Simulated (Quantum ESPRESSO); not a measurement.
# SiC (Moissanite 3C) under changes of volume

One of the cells (10.346 Å³/atom); the others are scaled copies at fixed shape and fractional positions:

```
CELL_PARAMETERS angstrom
0.00000 2.17900 2.17900
2.17900 0.00000 2.17900
2.17900 2.17900 0.00000
ATOMIC_POSITIONS crystal
Si 0.00000 0.00000 0.00000
C 0.75000 0.75000 0.75000
```

```yaml
Program: Quantum ESPRESSO 7.5
Functional: r2SCAN
Potentials_or_basis: SG15 PBE 1.2
Cutoff: 1197 eV
Density_cutoff: 4789 eV
k_mesh: 8 × 8 × 8
Occupations: fermi-dirac, width 0.05 eV
Spin: no spin polarisation
```

```csv
volume (Å³/atom),energy over the lowest point (meV/atom),pressure (GPa),gap on the mesh (eV)
9.725,33.55,16.8,1.69
9.932,?,?,?
10.139,4.59,5.9,1.71
10.346,0.00,1.2,1.72
10.553,1.20,-3.0,1.73
10.760,7.66,-6.9,1.74
10.967,18.88,-10.4,1.75
```

What does the run at 9.932 Å³/atom give?

Energy over the lowest point 15.55 meV/atom; pressure 11.1 GPa; gap on the mesh 1.70 eV.

Worked out: A Birch-Murnaghan fit of order 3 (a polynomial in V^(-2/3)) to the other rows has its minimum at 10.40 Å³/atom with B0 = V·E''(V) = 219 GPa and B' = 3.9. It gives 15.55 meV/atom at 9.932 Å³/atom, against the run's 15.55, and -dE/dV = 11.1 GPa, against 11.1. A straight line through the other rows of the gap, of slope 0.499 eV per unit of ln V, gives 1.70 eV, against the run's 1.70.

Energies are extrapolated to zero smearing.

Caveats: the potentials were made for another functional, which shifts forces and pressure.

A mesh can miss the band edges.

Time and hardware: 7 timed runs behind this (r2SCAN single point; inputs of 2 atoms) took 97 s to 1.8 min of wall time each (median 1.8 min), on 2 MPI ranks of Arm Neoverse V2. Launch command: `OMP_NUM_THREADS=1 mpirun -n 2 pw.x -nk 2 -in pw.in > pw.out`. The hosts were shared with other jobs, which can slow a run.
